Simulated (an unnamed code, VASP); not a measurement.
# Ga35HN36 (V_Ga-H): VASP beside the unnamed code

Aim: how closely do two programs agree when they are given the same cell, functional and k mesh? The cell is taken from a series of runs on this material, whose earlier steps may have relaxed, scaled, displaced or heated it; both programs get it as it stands.

Program: the unnamed code. Level of theory: plane waves, with VASP 6.6.1 beside it; r2SCAN. Results are calculated unless marked as measured.

### Step 1. Starting point

The cell holds 72 atoms: 35 Ga, 36 N and 1 H. Cell: a = 9.550 Å, b = 9.550 Å, c = 10.368 Å, α = 90.0°, β = 90.0°, γ = 120.0°. It derives from GaN (GaN (P6_3mc)). Nearest the centre at fractional (0.444, 0.556, 0.500): H72 at 0.96 Å, N56 at 1.99 Å, N55 at 2.03 Å, N40 at 2.08 Å, N52 at 2.14 Å, Ga7 at 3.11 Å, Ga18 at 3.14 Å, Ga6 at 3.14 Å. The cell carries charge −2.

As a file:

```xyz
72
Lattice="9.5498 0.0000 0.0000 -4.7749 8.2704 0.0000 0.0000 0.0000 10.3677" Properties=species:S:1:pos:R:3 pbc="T T T"
Ga    1.5909    0.9202    2.5887
Ga    0.0044    1.8723    5.1739
Ga    1.5928    0.9259    7.7677
Ga    0.0002    1.8444   10.3579
Ga   -0.0021    3.6699    2.6119
Ga   -1.5527    4.5904    5.1837
Ga    0.0498    3.7000    7.7256
Ga   -1.5851    4.5925   10.3577
Ga   -1.5909    6.4265    2.5900
Ga   -3.1846    7.3551    5.1839
Ga   -1.5844    6.4293    7.7717
Ga   -3.1811    7.3547   10.3649
Ga    4.7747    0.9183    2.5965
Ga    3.1701    1.8350    5.1926
Ga    4.7809    0.9207    7.7720
Ga    3.1865    1.8401   10.3592
Ga    3.1735    3.6773    2.5778
Ga    3.1550    3.6978    7.7445
Ga    1.5904    4.5892   10.3319
Ga    1.5904    6.4098    2.5682
Ga   -0.0163    7.3439    5.1963
Ga    1.5994    6.3963    7.7630
Ga    0.0032    7.3541   10.3661
Ga    7.9656    0.9185    2.5993
Ga    6.3714    1.8380    5.1757
Ga    7.9671    0.9243    7.7689
Ga    6.3699    1.8400    0.0001
Ga    6.3708    3.6820    2.5955
Ga    4.7719    4.6117    5.2055
Ga    6.3781    3.6773    7.7701
Ga    4.7759    4.5920   10.3600
Ga    4.7752    6.4288    2.5894
Ga    3.1931    7.3446    5.1987
Ga    4.7773    6.4339    7.7773
Ga    3.1812    7.3555   10.3672
N     1.5905    0.9158    4.5410
N     0.0017    1.8271    1.9363
N     1.5952    0.9193    9.7219
N     0.0028    1.8380    7.1317
N    -0.1096    3.6167    4.4885
N    -1.5965    4.6002    1.9350
N    -0.0077    3.6706    9.7189
N    -1.5882    4.5979    7.1362
N    -1.5975    6.4334    4.5434
N    -3.1828    7.3505    1.9515
N    -1.5887    6.4362    9.7251
N    -3.1792    7.3530    7.1373
N     4.7799    0.9020    4.5494
N     3.1841    1.8306    1.9432
N     4.7804    0.9200    9.7264
N     3.1901    1.8359    7.1383
N     3.3456    3.5909    4.4804
N     1.5871    4.5840    1.9346
N     3.1987    3.6686    9.7314
N     1.6101    4.6077    7.2102
N     1.5882    6.4684    4.5206
N    -0.0001    7.3504    1.9536
N     1.5934    6.4463    9.7422
N     0.0050    7.3541    7.1402
N     7.9512    0.8936    4.5483
N     6.3679    1.8394    1.9561
N     7.9592    0.9201    9.7243
N     6.3705    1.8405    7.1317
N     6.3604    3.6806    4.5468
N     4.7777    4.5969    1.9424
N     6.3703    3.6753    9.7240
N     4.7867    4.5987    7.1459
N     4.7779    6.4339    4.5443
N     3.1808    7.3485    1.9546
N     4.7772    6.4349    9.7298
N     3.1874    7.3553    7.1431
H     1.5563    5.5020    4.8771
```

### Step 2. The unnamed code: single point, r2SCAN

The unnamed code runs on its PAW soft_1 files.

With cell and atoms fixed, the geometry can't cause a difference; cores, projectors, grids and the points listed under the comparison can.

input.yaml reads:

```yaml
crystal:
  checkpoint: "../qm2_M2.relax.run"
  host: checkpoint
total_charge: -2
basis:
  ecutwfc: 500
  xc_grid: 2
hamiltonian:
  xc: r2scan
  pseudopotentials: { kind: paw, paw: { folder: soft_1 } }
kpoints:
  mp_grid: { grid: [2, 2, 2], shift: [0.5, 0.5, 0.5] }
magnetization:
  spin_polarized: true
  initial_magnetization: 2
  spin_locking: { lock_magnetization: hard }
scf:
  occupations: { method: fixed }
  max_iter: 100
output:
  forces: true
  charged_corrections:
    epsilon: [5.83, 5.83, 6.02]
    static_epsilon: [10.1, 10.1, 11.19]
    defect_position: [0.444444, 0.555556, 0.499553]
  eigenvalues: true
  eigenstates: { localisation: true }
  efg: {}
checkpoint:
  read: "../qm2_M2.relax.run"
  write: "../qm2_M2.semi.run"
  compress: false
  write_wavefunctions: false
  write_every: 100000
```

Launch:

```
$ dft run input.yaml --threads 32 --pin off --max-ram 84787MiB --backend cuda --events-out ev --progress --plain --runs-dir out --max-vram 78GiB
```

Numbers of over 12 decimals in the logs are rounded to 6 here.

Log:

```text
Warning: This run holds its total moment fixed (magnetization.spin_locking.lock_magnetization: hard) and mixes its density by anderson or broyden (scf.mixing.algorithm, typed or taken by auto). Slabs with a fixed moment have converged under broyden above another state at the same moment, at the default mixing steps and at smaller ones, and under scf.lower_state_search: standard, light or off a state that such a mixer
crystal.checkpoint: the structure is that of <dir>, a `relax` run, at its step 10: its result, under r2scan at a charge of -2 e; 72 atoms read, 0 with a starting moment; crystal.structure_sha256 for this input is
Engine: dft, aarch64-unknown-linux-gnu
Pseudopotentials: kind: paw
Pseudopotential: Ga, paw, valence charge 13, recommended cutoff 500 eV (meta_gga), soft_1/Ga.paw
Pseudopotential: N, paw, valence charge 5, recommended cutoff 500 eV (meta_gga), soft_1/N.paw
Pseudopotential: H, paw, valence charge 1, recommended cutoff 500 eV (meta_gga), soft_1/H.paw
Functional definition: r2SCAN
  parameter k0 = 0.174
  parameter k1 = 0.065
  parameter a1 = 4.9479
  exchange = r2scan_x(k0 = k0, k1 = k1, a1 = a1)
  correlation = r2scan_c
device memory: the entry about to start is reckoned to put 25.0 GiB on a device that reports 172.3 GiB free (of which the cap on the GPU budget leaves the run 78.0 GiB)
GPU FFT provider: cuFFT
GPU libraries: cuBLAS 13.8.1, cuFFT 12.4.0, cuSOLVER 12.3.2
GPU matrix products: emulated (plane waves: as basis.precision tells), large ones in fixed point in workspaces of 1.00 GiB
Crystal: 72 atoms, lattice volume = 818.845 Å³
Basis set: ecut = 500 eV, 20899 PW (Γ), exchange–correlation on 144×144×160 points (8 copies of the dense FFT grid, shifted against one another)
Bands: 392, of which v1, the nominal top of the filled ones, is band 319 counted from 1 (318 counted from 0)
Symmetry: 1 space group operations
Space group: P1 (ITA 1), of the structure as read, at distance tolerance 9.4e-5 Å
Magnetic group: BNS 1.1 (UNI 1), of the structure as read, at distance tolerance 9.4e-5 Å
k-points: 4 of 8 (time reversal used)
Non-local potential: Ga, projectors of the file, l = 0: 2, l = 1: 2, l = 2: 3, l = 3: 1
Non-local potential: N, projectors of the file, l = 0: 2, l = 1: 2, l = 2: 1
Non-local potential: H, projectors of the file, l = 0: 2, l = 1: 1
PAW form: soft (Blöchl's): semilocal exchange-correlation on the pseudo side does not see the compensation charge
PAW frozen core: Ga, regenerated for the run's functional (the file was generated under x = pbe(κ = 0.804, μ = 0.219515), c = pbe(β = 0.066725))
PAW frozen core: N, regenerated for the run's functional (the file was generated under x = pbe(κ = 0.804, μ = 0.219515), c = pbe(β = 0.066725))
PAW one-centre angular grid: Ga, 590 points (default); XC on 160 Gauss nodes
PAW one-centre angular grid: N, 302 points (default); XC on 160 Gauss nodes
PAW one-centre angular grid: H, 302 points (default); XC on 160 Gauss nodes
Initial density: read from a saved state, or passed on in memory by an earlier SCF of this step, an earlier step, the calling program or the single point that the run made first
Stability of the state it starts from, as read at its close in the collinear treatment: not read, because the mixer in use, unlike msr1, does not test its closes by its own steps (another_mixer); its run was given moments
Starting moments: Σ|m| = 2 μB on 72 of 72 sites; this step starts from the density that it was given
Initial wavefunctions: pseudopotential atomic-orbital guess — the wavefunctions supplied were not used: k-point sampling differs
GPU buffer pool allocated for 414720 grid points (all kernels)
GPU transforms: local potential: pruned to the plane-wave sphere, on 72×72×75; band sums: pruned to the plane-wave sphere, on 72×72×80
Functional: x = r2scan, c = r2scan; τ floored in thin density (d = 2e-4 eV/Å³)
iter 1 solved again at ethr=6.11e-6 eV; its pass at ethr=3.10e-3 eV (dr2=3.90e-2 eV) is discarded
SCF iter   1: F=—  HF=-146548.200512 eV  |Δ(HF+E_count)|=         —  Δρ=1.58e-3 (↑1.04e-3 ↓1.58e-3)  dr2=4.04e-2  dr2_τ=7.11e-4  dr2_m=2.93e-3  M=2.000 μB ∫|m|=2.160 μB  Hψ=15238
preconditioner: auto → Resta (q_TF=auto, 2.617 Å⁻¹)  ε∞=4.5  [insulator: Δε(μ)=0.326 eV  Ē_g=17.530 eV  n_scr=236 (ndim 8)  ℏωp=32.8 eV  f_vac=0.011  ε∞_Penn≈4.5]
spin=Collinear: Resta preconditioning applied to the charge; magnetization (m = ρ↑ − ρ↓) channel mixes plain (no charge-response kernel on spin).
SCF iter   2: F=—  HF=-146548.202422 eV  |Δ(HF+E_count)|=   1.91e-3  Δρ=1.24e-3 (↑7.59e-4 ↓1.24e-3)  dr2=3.46e-2  dr2_τ=1.67e-4  dr2_m=1.12e-3  M=2.000 μB ∫|m|=2.156 μB  Hψ=4947  κ⁻¹=1.0e0(r=1)
SCF iter   3: F=—  HF=-146548.201971 eV  |Δ(HF+E_count)|=   4.51e-4  Δρ=7.25e-4 (↑6.51e-4 ↓7.25e-4)  dr2=1.65e-2  dr2_τ=6.07e-5  dr2_m=7.01e-5  M=2.000 μB ∫|m|=2.154 μB  Hψ=4904  κ⁻¹=5.7e-1(r=2)
SCF iter   4: F=—  HF=-146548.204877 eV  |Δ(HF+E_count)|=   2.91e-3  Δρ=1.04e-3 (↑3.48e-4 ↓1.04e-3)  dr2=1.35e-2  dr2_τ=2.68e-4  dr2_m=1.90e-3  M=2.000 μB ∫|m|=2.153 μB  Hψ=4900  κ⁻¹=6.0e-3(r=3)
SCF iter   5: F=—  HF=-146548.206944 eV  |Δ(HF+E_count)|=   2.07e-3  Δρ=5.01e-4 (↑2.98e-4 ↓5.01e-4)  dr2=3.42e-3  dr2_τ=4.31e-5  dr2_m=2.76e-4  M=2.000 μB ∫|m|=2.153 μB  Hψ=4937  κ⁻¹=2.6e-3(r=4)
SCF iter   6: F=—  HF=-146548.199940 eV  |Δ(HF+E_count)|=   7.00e-3  Δρ=1.55e-4 (↑1.54e-4 ↓1.55e-4)  dr2=4.09e-4  dr2_τ=3.70e-6  dr2_m=6.41e-6  M=2.000 μB ∫|m|=2.153 μB  Hψ=5024  κ⁻¹=6.0e-4(r=5)
SCF iter   7: F=—  HF=-146548.200072 eV  |Δ(HF+E_count)|=   1.31e-4  Δρ=4.38e-5 (↑4.12e-5 ↓4.38e-5)  dr2=4.08e-5  dr2_τ=3.79e-7  dr2_m=2.23e-6  M=2.000 μB ∫|m|=2.153 μB  Hψ=4892  κ⁻¹=2.3e-4(r=6)
SCF iter   8: F=—  HF=-146548.202493 eV  |Δ(HF+E_count)|=   2.42e-3  Δρ=3.35e-5 (↑2.51e-5 ↓3.35e-5)  dr2=1.87e-5  dr2_τ=2.13e-7  dr2_m=1.01e-6  M=2.000 μB ∫|m|=2.153 μB  Hψ=5292  κ⁻¹=9.9e-5(r=7)
SCF iter   9: F=—  HF=-146548.202498 eV  |Δ(HF+E_count)|=   5.30e-6  Δρ=1.94e-5 (↑1.51e-5 ↓1.94e-5)  dr2=5.73e-6  dr2_τ=7.09e-8  dr2_m=3.40e-7  M=2.000 μB ∫|m|=2.153 μB  Hψ=4896  κ⁻¹=3.6e-5(r=8)
SCF iter  10: F=—  HF=-146548.202500 eV  |Δ(HF+E_count)|=   1.70e-6  Δρ=9.38e-6 (↑8.25e-6 ↓9.38e-6)  dr2=1.43e-6  dr2_τ=1.27e-8  dr2_m=2.79e-8  M=2.000 μB ∫|m|=2.153 μB  Hψ=4896  κ⁻¹=5.7e-6(r=8)
SCF iter  11: F=—  HF=-146548.202500 eV  |Δ(HF+E_count)|=   4.25e-7  Δρ=5.30e-6 (↑2.59e-6 ↓5.30e-6)  dr2=3.33e-7  dr2_τ=7.48e-9  dr2_m=5.15e-8  M=2.000 μB ∫|m|=2.153 μB  Hψ=5024  κ⁻¹=4.2e-6(r=8)
SCF iter  12: F=—  HF=-146548.202500 eV  |Δ(HF+E_count)|=   1.23e-8  Δρ=3.23e-6 (↑1.45e-6 ↓3.23e-6)  dr2=1.47e-7  dr2_τ=2.12e-9  dr2_m=1.50e-8  M=2.000 μB ∫|m|=2.153 μB  Hψ=4884  κ⁻¹=3.4e-6(r=8)
SCF iter  13: F=-146548.202500 eV  HF=-146548.202500 eV  |Δ(HF+E_count)|=   1.23e-8  Δρ=1.08e-6 (↑9.61e-7 ↓1.08e-6)  dr2=1.80e-8  dr2_τ=2.15e-10  dr2_m=8.07e-10  M=2.000 μB ∫|m|=2.153 μB  Hψ=14204
SCF 1 converged in 13 iterations: F = -146548.202500 eV  dr2 = 1.80e-8
  greatest PAW one-centre occupation: 0.995 electrons in one spin orbital (limit 2), on the Ga atom at site 35 (counted from 0), in its partial waves of l = 2
this state was not tested for a lower state beside it, because the mixer in use, unlike msr1, does not test its closes by its own steps (another_mixer; see scf.mixing.algorithm and scf.lower_state_search)
SCF converged after 13 iterations
Magnetization: 2.0000 μB (320.0000 up, 318.0000 down)
Absolute magnetization: 2.1208 μB (∫|ρ↑−ρ↓|, with the PAW one-centre terms)
Spin contamination: 0.0100 ħ² per cell (⟨S²⟩ above its minimum at these occupations)
Per-site moments (μB) at R_I (Å): [(0.00220647, 0.801294), (0.00187385, 0.774544), (0.016534, 0.800369), (0.017332, 0.801294), (0.00208772, 0.800352), (0.00193857, 0.798105), (0.015882, 0.802036), (0.014238, 0.799298), (0.00208905, 0.77564
Free energy (F): -146548.202500 eV
Harris-Foulkes:  -146548.202500 eV  (|F-HF|=3.32e-9)
Internal energy: -146548.202500 eV  (E = F + TS)
E sigma→0 (E₀):  -146548.202500 eV
Fermi energy:    11.525164 (↑ 13.022974, ↓ 9.698047) eV
--- Per-component energies (eV) ---
  E_band       = -686.540170
  E_kinetic    = 8593.530382
  E_local      = -51322.372116  (includes V_loc(G=0)·N_el)
  E_nonlocal   = -1817.183750
  E_hartree    = 32227.331422
  E_xc         = -4144.447641
  E_vxc        = -5028.601033  (∫ρ·V_xc dr)
  E_paw        = -75078.861897  (= ΣΔE_a)
  E_vpaw       = -15841.873327  (= ΣTr[D̂ρ^β])
  E_aug_tail   = 0.000790  (compensation charges beyond the density's cutoff)
  E_vtau       = 275.286880  (kinetic-family band-sum trace: ∫τ·v_τ [+ j·A + Jᵃ·Aᵃ] dr)
  E_ewald      = -54982.278069
  E_core_change = -23.921620  (= ΣΔE_core)
  E_smearing   = -0.000000  (= −TS)
  E_closure    = 0.000000  (closes the sum)
  E_deformation_potential = -35.524848  (in the stress; not in F)
  Σ components = -146548.202500   (vs F -146548.202500, Δ=0.00e0)
--- Forces (eV/Å), atoms counted from 1 ---
  atom   1  Ga     0.00537090     0.01539480     0.00469405
  atom   2  Ga     0.04112117    -0.04448744     0.03450891
  atom   3  N     -0.03570116     0.00013490    -0.00069933
  atom   4  N     -0.00199107     0.00415894     0.01217031
  atom   5  Ga     0.00581278     0.00850148     0.00151968
  atom   6  Ga     0.01275818    -0.00296053    -0.00205435
  [... 66 more lines of this table ...]
  max |Σ_I F_I| component: 4.82e-3 eV/Å
--- PAW observables at the nuclei: V_zz in 10²¹ V/m², potentials from the cell's mean, atoms counted from 1 ---
  atom   1  Ga V_zz =    -0.470804   η = 0.9838   by run symmetry: allowed
            electrostatic potential = -4134.828131 V   contact ρ = 191346.267627 e/Å³   contact ρ_s (e/Å³): all electrons +0.769342, valence +0.758448
  atom   2  Ga V_zz =    -5.483379   η = 0.1415   by run symmetry: allowed
            electrostatic potential = -4135.102275 V   contact ρ = 191346.213411 e/Å³   contact ρ_s (e/Å³): all electrons +0.311986, valence +0.308372
  atom   3  N  V_zz =    +0.232398   η = 0.4378   by run symmetry: allowed
            electrostatic potential = -517.634545 V   contact ρ = 1412.679206 e/Å³   contact ρ_s (e/Å³): all electrons +0.580498, valence +0.572245
  [... 138 more lines of this table ...]
--- Charged-cell corrections in eV (Makov–Payne, q = -2.000 e, ε = [5.830, 5.830, 6.020] of the electrons, [10.100, 10.100, 11.190] with the ions) ---
  F (periodic)     = -146548.202500  (uncorrected; the corrections below are reported, never added to it)
  E_corr1          = +1.484559  (monopole, q²α_M/2ε̄L, of the cell on which ε is isotropic)
  F Makov-Payne    = n/a  (the rows are of the electrons' constant alone; dft place-levels tells what screens the charge)
  no potential alignment in this run, which stands beside a crystal: run the host's input off dft write-host-input, and read the two finished runs by dft place-levels (neither reads a slab, a wire or a sheet, whose cell leaves a vacuum)
--- Band table (eV; the first three rows and the last of 8) ---
  k-point 0 ↑: bands = ["-7.5386", "-7.3528", "-7.2477", "-7.1435", "-7.0864", "-7.0042", "-6.8986", "-6.8412", "-6.8249", "-6.7753", "-6.7439", "-6.7181", "-6.7090", "-6.6977", "-6.6757", "-6.6697", 
  k-point 1 ↑: bands = ["-7.5407", "-7.3434", "-7.2456", "-7.1681", "-7.0750", "-7.0044", "-6.8905", "-6.8396", "-6.8234", "-6.7787", "-6.7442", "-6.7222", "-6.7126", "-6.6953", "-6.6767", "-6.6738", 
  k-point 2 ↑: bands = ["-7.6164", "-7.3843", "-7.2196", "-7.0942", "-6.9710", "-6.9595", "-6.9059", "-6.8676", "-6.8077", "-6.7947", "-6.7777", "-6.7674", "-6.7270", "-6.7021", "-6.6900", "-6.6660", 
  k-point 3 ↓: bands = ["-7.5776", "-7.3645", "-7.1676", "-7.0692", "-6.9362", "-6.9214", "-6.8809", "-6.8364", "-6.7818", "-6.7657", "-6.7455", "-6.7374", "-6.6977", "-6.6727", "-6.6609", "-6.6397",
```

Elapsed: 9.3 s, on 1 × NVIDIA GB200 (shared by up to 2 runs) with 32 threads of Arm Neoverse V2, shared host; peak memory 2.5 GiB.

(Part 1 of 2 ends here.)

[Lines on the potential files, build, host, timing and source positions are cut from VASP's logs without a mark.]

[Logs are printed without paths, hosts, clocks, repeated set-up lines and the standing remarks that a program may print on its own settings, such as how far it seeks lower states.]

[Hosts, paths, dates, database ids (printed as entryN), source tags and the programs' standing remarks are cut or masked in the printed files.]

[VASP runs that did not converge can be left out without a line of their own.]
